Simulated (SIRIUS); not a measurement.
# NbIr (P4/mmm) in SIRIUS: reference runs

How does NbIr come out in PBE? The cell is run as given and disturbed.

Program: SIRIUS 7.10.0. These are calculated values, not measurements. Logs are shortened: lines on timing, memory, paths and dates and some standing lists are left out, and cuts for length are marked. The log counts tension as positive stress, the text compression.

### 1 The structure

It takes space group P4/mmm (No. 123, tetragonal). Conventional cell: a = 2.850 Å, b = 2.850 Å, c = 3.861 Å, α = 90.00°, β = 90.00°, γ = 90.00°. Ir (site symmetry 4/mmm) has 8 Nb at 2.79 Å and 4 Ir at 2.85 Å as nearest neighbours. Nb (site symmetry 4/mmm) is surrounded by 8 Ir at 2.79 Å and 4 Nb at 2.85 Å.

### 2 Single point, PBE

The input, sirius.json:

```json
{
  "control": {
    "processing_unit": "cpu",
    "verbosity": 2,
    "num_bands_to_print": 23,
    "print_forces": true,
    "print_stress": true
  },
  "parameters": {
    "electronic_structure_method": "pseudopotential",
    "xc_functionals": ["XC_GGA_X_PBE", "XC_GGA_C_PBE"],
    "gk_cutoff": 9.1,
    "pw_cutoff": 18.2,
    "ngridk": [9, 9, 7],
    "shiftk": [0, 0, 0],
    "smearing": "fermi_dirac",
    "smearing_width": 0.0018374661,
    "num_bands": 23,
    "num_mag_dims": 0,
    "num_dft_iter": 100,
    "energy_tol": 1e-08,
    "density_tol": 1e-06
  },
  "iterative_solver": {
    "type": "davidson",
    "min_tolerance": 1e-09,
    "tolerance_scale": [0.1, 0.25]
  },
  "mixer": {
    "type": "anderson",
    "beta": 0.7,
    "max_history": 8
  },
  "settings": {
    "tol_ne": 1e-10,
    "pseudo_grid_cutoff": 6.5
  },
  "unit_cell": {
    "lattice_vectors": [
      [1.0, 0.0, 0.0],
      [0.0, 1.0, 0.0],
      [0.0, 0.0, 1.354571710308]
    ],
    "lattice_vectors_scale": 5.3863760122,
    "atom_coordinate_units": "lattice",
    "atom_types": ["Ir", "Nb"],
    "atom_files": {
      "Nb": "Nb.json",
      "Ir": "Ir.json"
    },
    "atoms": {
      "Ir": [
        [0.0, 0.0, 0.0]
      ],
      "Nb": [
        [0.5, 0.5, 0.5]
      ]
    }
  }
}
```

Potentials or basis: PseudoDojo 0.4.1 PBE standard (scalar relativistic).

The run is started by

```sh
$ upf_to_json Nb.upf
$ upf_to_json Ir.upf
$ OMP_NUM_THREADS=1 sirius.scf --input=sirius.json --output=out.json --task=0
```

What it wrote:

```text
[info] SIRIUS version : 7.10.0
[info] number of MPI ranks           : 1
[info] MPI grid                      : 1 1
[info] maximum number of OMP threads : 1
[fft] FFT context for density and potential
[fft] =====================================
[fft]   comm size                             : 1
[fft]   plane wave cutoff                     : 18.2
[fft]   grid size                             : 36 36 45   total : 58320
[fft]   grid limits                           : -17 18   -17 18   -22 22
[fft]   number of G-vectors within the cutoff : 10774
[fft]   local number of G-vectors             : 10774
[fft]   number of G-shells                    : 1630
[fft] FFT context for coarse grid
[fft] =====================================
[fft]   comm size                             : 1
[fft]   plane wave cutoff                     : 18.2
[fft]   grid size                             : 36 36 45   total : 58320
[fft]   grid limits                           : -17 18   -17 18   -22 22
[fft]   number of G-vectors within the cutoff : 10774
[fft]   local number of G-vectors             : 10774
[fft]   number of G-shells                    : 1630
[unit cell] lattice vectors
[unit cell]   a1 :       5.3863760122      0.0000000000      0.0000000000
[unit cell]   a2 :       0.0000000000      5.3863760122      0.0000000000
[unit cell]   a3 :       0.0000000000      0.0000000000      7.2962325672
[unit cell] reciprocal lattice vectors
[unit cell]   b1 :       1.1664958579      0.0000000000      0.0000000000
[unit cell]   b2 :       0.0000000000      1.1664958579      0.0000000000
[unit cell]   b3 :       0.0000000000      0.0000000000      0.8611547465
[unit cell] unit cell volume :       211.68593507 [a.u.^3]
[unit cell] 1/sqrt(omega)    :         0.06873121
[unit cell] MT volume        :         0.00000000 ( 0.00%)
[unit cell] IT volume        :       211.68593507 (100.00%)
[unit cell] number of atom types : 2
[unit cell] type id : 0 symbol : Ir mt_radius :  13.090000 num_atoms : 1
[unit cell] type id : 1 symbol : Nb mt_radius :  16.790000 num_atoms : 1
[unit cell] total number of atoms : 2
[unit cell] number of symmetry classes : 2
[unit cell] number of PAW atoms : 0
[unit cell] atom id  type id  class id             position                      vector_field
[unit cell] ------------------------------------------------------------------------------------------
[unit cell]      0        0        0      0.00000   0.00000   0.00000      0.00000   0.00000   0.00000
[unit cell]      1        1        1      0.50000   0.50000   0.50000      0.00000   0.00000   0.00000
[unit cell] atom id         position (Cartesian, a.u.)
[unit cell] ---------------------------------------------
[unit cell]      0       0.000000    0.000000    0.000000
[unit cell]      1       2.693188    2.693188    3.648116
[unit cell] class id : 0 atom id : 0
[unit cell] class id : 1 atom id : 1
[unit cell] minimum bond length:     5.274019
[unit cell] total number of pseudo wave-functions: 20
[sym] space group number   : 123
[... 327 lines left out ...]
[find] Total energy                   :    -177.48374388 (Ha),    -354.96748775 (Ry)
[find] Free energy (E-TS)             :    -177.48434946 (Ha),    -354.96869893 (Ry)
[find] band gap (eV)                  :       0.00000000
[find] Efermi                         :       0.80743151
[find] iteration : 11, RMS : 7.060899083950e-08, energy difference : 7.377423116850e-10
[find] Hartree energy of density residual : 3.807674212382e-13
[find] bands are converged : true
[find] iterative solver converged : true
[find] converged after 12 SCF iterations!
[find] Charges and magnetic moments
[find] --------------------------------------------------------------------------------
[find] total charge          : 30.000000
[find] Energy
[find] --------------------------------------------------------------------------------
[find] valence_eval_sum               :      -5.74456519
[find] <rho|V^{XC}>                   :     -25.50902584
[find] <rho|E^{XC}>                   :     -34.95668249
[find] <mag|B^{XC}>                   :       0.00000000
[find] <rho|V^{H}>                    :      47.33939967
[find] one-electron contribution      :     -27.57493903 (Ha),     -55.14987806 (Ry)
[find] hartree contribution           :      23.66969984
[find] xc contribution                :     -34.95668249
[find] ewald contribution             :    -138.62182826
[find] PAW contribution               :       0.00000000
[find] smearing (-TS)                 :      -0.00060559
[find] SCF correction                 :       0.00000607
[find] Total energy                   :    -177.48374388 (Ha),    -354.96748775 (Ry)
[find] Free energy (E-TS)             :    -177.48434946 (Ha),    -354.96869893 (Ry)
[find] band gap (eV)                  :       0.00000000
[find] Efermi                         :       0.80743151
[ground_state] === stress tensor components [kbar] ===
[ground_state] === stress_kin ===
[ground_state] -46635.830678    0.000000    0.000000
[ground_state]     0.000000-46635.830678    0.000000
[ground_state]     0.000000    0.000000-46531.545890
[ground_state] === stress_har ===
[ground_state] -11533.072813    0.000000   -0.000000
[ground_state]     0.000000-11533.072813    0.000000
[ground_state]    -0.000000    0.000000-9831.010264
[ground_state] === stress_ewald ===
[ground_state] 63704.047599    0.000000    0.000000
[ground_state]     0.00000063704.047599   -0.000000
[ground_state]     0.000000   -0.00000065254.419555
[ground_state] === stress_vloc ===
[ground_state] 10250.428022    0.000000   -0.000000
[ground_state]     0.00000010250.428022   -0.000000
[ground_state]    -0.000000   -0.000000 6894.189386
[ground_state] === stress_xc ===
[ground_state] -12721.228666    0.000000    0.000000
[ground_state]     0.000000-12721.228666    0.000000
[ground_state]     0.000000    0.000000-12720.982246
[ground_state] === stress_core ===
[ground_state] 24327.336465    0.000000    0.000000
[ground_state]     0.00000024327.336465    0.000000
[ground_state]     0.000000    0.00000024320.846936
[ground_state] === stress_nonloc ===
[ground_state] -27445.246740    0.000000    0.000000
[ground_state]     0.000000-27445.246740    0.000000
[ground_state]     0.000000    0.000000-27462.792488
[ground_state] === stress_us_nl ===
[ground_state] -27445.246740    0.000000    0.000000
[ground_state]     0.000000-27445.246740    0.000000
[ground_state]     0.000000    0.000000-27462.792488
[ground_state] === stress_total ===
[ground_state]   -53.566811    0.000000   -0.000000
[ground_state]     0.000000  -53.566811    0.000000
[ground_state]    -0.000000    0.000000  -76.875011
[ground_state] ==== total Forces in Ha/bohr =====
[ground_state] atom:    0, force:       0.0000000      0.0000000      0.0000000
[ground_state] atom:    1, force:       0.0000000      0.0000000      0.0000000
[ground_state] ==== ultrasoft contribution from Qij =====
[ground_state] atom:    0, force:       0.0000000      0.0000000      0.0000000
[ground_state] atom:    1, force:       0.0000000      0.0000000      0.0000000
[ground_state] ==== non-local contribution from Beta-projector =====
[ground_state] atom:    0, force:       0.0000000      0.0000000      0.0000000
[ground_state] atom:    1, force:       0.0000000      0.0000000      0.0000000
[ground_state] ==== contribution from local potential =====
[ground_state] atom:    0, force:       0.0000000      0.0000000      0.0000000
[ground_state] atom:    1, force:       0.0000000      0.0000000      0.0000000
[ground_state] ==== contribution from core density =====
[ground_state] atom:    0, force:       0.0000000      0.0000000      0.0000000
[ground_state] atom:    1, force:       0.0000000      0.0000000      0.0000000
[ground_state] ==== Ewald forces from ions =====
[ground_state] atom:    0, force:       0.0000000      0.0000000      0.0000000
[ground_state] atom:    1, force:       0.0000000      0.0000000      0.0000000
[~DFT_ground_state] local op. applied: 39093
[~DFT_ground_state] evp. work count: 6928.65
[~DFT_ground_state] number of iterative solver steps: 2557
```

Wall time 95 s (1 thread of Arm Neoverse V1, shared host); peak memory 0.51 GiB.

Results:

- Free energy: -4829.5952 eV
- Pressure: 6.1 GPa
- Band gap on the k mesh: none (metal or under the smearing width)

Spin-orbit coupling is left out, which matters for the levels of Ir.

### 3 Single point, PBE (atoms moved at random, drawn with an rms of 0.05 Å)

sirius.json, as its differences from that of step 2:

```diff
@@ -39,7 +39,6 @@
     "lattice_vectors": [
-      [1.0, 0.0, 0.0],
-      [0.0, 1.0, 0.0],
-      [0.0, 0.0, 1.354571710308]
+      [5.38637601218, 0.0, 0.0],
+      [0.0, 5.38637601218, 0.0],
+      [0.0, 0.0, 7.29623256718]
     ],
-    "lattice_vectors_scale": 5.3863760122,
     "atom_coordinate_units": "lattice",
@@ -52,6 +51,6 @@
       "Ir": [
-        [0.0, 0.0, 0.0]
+        [0.002112, -0.002984, -0.001083]
       ],
       "Nb": [
-        [0.5, 0.5, 0.5]
+        [0.500366, 0.511145, 0.49203]
       ]
```

Potentials or basis: PseudoDojo 0.4.1 PBE standard (scalar relativistic).

The run is started by

```sh
$ upf_to_json Nb.upf
$ upf_to_json Ir.upf
$ OMP_NUM_THREADS=1 sirius.scf --input=sirius.json --output=out.json --task=0
```

Wall time 7.6 min (1 thread of Arm Neoverse V1, shared host); peak memory 1.9 GiB.

It converged, with:

- Free energy: -4829.5874 eV
- Pressure: 6.3 GPa
- Largest force: 0.340 eV/Å
- Band gap on the k mesh: none (metal or under the smearing width)

Forces in eV/Å, atoms in the order of the input:
```
Ir  -0.026  0.209 -0.267
Nb   0.026 -0.209  0.267
```

Stress tensor (GPa, compression positive):
```
 5.60  0.00  0.02
 0.00  5.54 -0.19
 0.02 -0.19  7.84
```
